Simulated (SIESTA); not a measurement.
MgSe in SIESTA: convergence with basis size

Input of the first run (basis size SZ); the others differ in this setting and in those tied to it:

File MgSe.fdf:

```
SystemName                      MgSe
SystemLabel                     MgSe
NumberOfSpecies                 2
NumberOfAtoms                   4
%block ChemicalSpeciesLabel
  1  34 Se
  2  12 Mg
%endblock ChemicalSpeciesLabel

LatticeConstant                 1.0 Ang
%block LatticeVectors
     4.2214672133     0.0000000000     0.0000000000
    -2.1107336067     3.6558978480     0.0000000000
     0.0000000000     0.0000000000     6.8167178300
%endblock LatticeVectors
AtomicCoordinatesFormat         Fractional
%block AtomicCoordinatesAndAtomicSpecies
     0.3268580000     0.6689670000     0.3751950000  1  Se
     0.6594130000     0.3237580000     0.8712670000  1  Se
     0.3278060000     0.6631080000     0.9973550000  2  Mg
     0.6715700000     0.3411810000     0.5009380000  2  Mg
%endblock AtomicCoordinatesAndAtomicSpecies

%block kgrid.MonkhorstPack
    5   0   0  0.0
    0   5   0  0.0
    0   0   3  0.0
%endblock kgrid.MonkhorstPack
XC.Functional                   GGA
XC.Authors                      PBE
PAO.BasisSize                   SZ
PAO.EnergyShift                 0.002 Ry
Mesh.Cutoff                     800 Ry
OccupationFunction              FD
ElectronicTemperature           0.05 eV
MaxSCFIterations                120
SCF.MustConverge                false
SCF.Mixer.Method                Pulay
SCF.Mixer.Weight                0.25
SCF.Mixer.History               8
SCF.DM.Tolerance                5.0e-05
SCF.H.Tolerance                 1.0e-03 eV
WriteForces                     true
Charge.Mulliken                 end
```

Potentials or basis: PseudoDojo 0.4 standard (PBE files), SZ (energy shift 0.002 Ry).

Command:

```bash
$ siesta MgSe.fdf > MgSe.out 2>&1
```

The cell isn't the ideal one: atoms moved at random, drawn with an rms of 0.05 Å.

The cell comes from a database or a generator and needn't be the stable form of this composition.

Hardware: 1 thread of Arm Neoverse V1 (shared host).

```csv
basis size,"energy less the tightest run, at zero smearing (meV/atom)",pressure (GPa),largest force (eV/Å),SCF cycles,CPU time (s),peak memory (GiB)
SZ,1098.51,2.61,0.418,9,13,0.24
SZP,212.41,4.01,0.437,9,35,0.35
DZ,420.43,2.75,0.460,10,17,0.26
DZP,147.90,3.45,0.425,9,41,0.37
DZDP,66.41,3.48,0.413,9,64,0.44
TZP,104.80,3.33,0.416,10,52,0.4
TZDP,27.60,3.27,0.405,10,81,0.47
TZTP,0.00,2.93,0.405,10,120,0.55
```

Against the tightest run, the largest force stays within 0.005 eV/Å from TZDP on. Not settled before the last step: the energy (to 1 meV/atom), the pressure (to 0.1 GPa). The tightest run that finished is the yardstick and may itself not be fully converged.

Caveat, for the tightest run too: semicore shells carry a single zeta, which can move pressures by several GPa and volumes by a few percent; the basis of atomic orbitals isn't converged, which shifts pressures, moduli and gaps.
